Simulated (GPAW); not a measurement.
C:

```
C
1.0
     2.52210    0.00000    0.00000
    -1.26105    2.18420    0.00000
     0.00000    0.00000    8.23710
C
8
Direct
  0.66667 0.33333 0.84375
  0.33333 0.66667 0.34375
  0.66667 0.33333 0.65625
  0.33333 0.66667 0.15625
  0.00000 0.00000 0.90625
  0.00000 0.00000 0.40625
  0.00000 0.00000 0.59375
  0.00000 0.00000 0.09375
```

This is a hexagonal form of diamond, not graphite.

| Quantity | Value |
| --- | --- |
| Program | GPAW 26.7.0 |
| Task | relaxation of cell and atoms |
| Functional | mBEEF |
| Potentials or basis | GPAW PAW data sets (gpaw-data 1.2.1) |
| Cutoff | 800 eV |
| Basis | pw |
| k mesh | 7 × 7 × 2 |
| Occupations | fermi-dirac, width 0.05 eV |
| Spin | no spin polarisation |

At the start: pressure -6.2 GPa; volume 5.67 Å³/atom.

Problem. Where does the relaxation end?

Solution. Over 20 steps the energy falls by 3.5 meV/atom and the volume is 5.60 Å³/atom (-1.3 %); space group P6_3/mmc (No. 194, to 0.05 Å).

The path:
```
step  energy change (eV)  largest force (eV/Å)  pressure (GPa)  volume (Å³)
   1              0.0000                0.3308           -6.22        45.38
   2             -0.0090                0.1605           -5.89        45.34
   3             -0.0145                0.1031           -5.15        45.26
   4             -0.0152                0.2605           -4.04        45.16
   5             -0.0166                0.2229           -3.99        45.15
   6             -0.0189                0.1645           -3.90        45.14
   7             -0.0211                0.0910           -3.74        45.12
   8             -0.0226                0.0250           -3.51        45.09
   9             -0.0231                0.0981           -3.21        45.06
  10             -0.0234                0.1398           -2.85        45.03
  11             -0.0239                0.1600           -2.45        44.99
  12             -0.0252                0.1523           -2.00        44.94
  13             -0.0270                0.1023           -1.49        44.89
  14             -0.0280                0.0140           -0.90        44.83
  15             -0.0275                0.0930           -0.21        44.77
  16             -0.0276                0.0867           -0.21        44.77
  17             -0.0277                0.0746           -0.21        44.77
  18             -0.0278                0.0573           -0.21        44.77
  19             -0.0280                0.0361           -0.21        44.77
  20             -0.0280                0.0124           -0.20        44.77
```

Final structure:
```
CELL_PARAMETERS angstrom
2.50327 0.00000 0.00000
-1.25164 2.16790 0.00000
0.00000 0.00000 8.24883
ATOMIC_POSITIONS crystal
C 0.66667 0.33333 0.84450
C 0.33333 0.66667 0.34450
C 0.66667 0.33333 0.65550
C 0.33333 0.66667 0.15550
C 0.00000 0.00000 0.90704
C 0.00000 0.00000 0.40704
C 0.00000 0.00000 0.59296
C 0.00000 0.00000 0.09296
```

Caveat: the k mesh is coarse; the real-space grid changes only in steps as the cell moves; the PAW data sets were made with another functional, which shifts forces and pressure a little.

The mBEEF cell relaxation behind this (8 atoms in its input) needed 27 min of wall time on one thread of Intel Xeon Platinum 8488C (Sapphire Rapids). The host was shared with other jobs, which can slow a run.
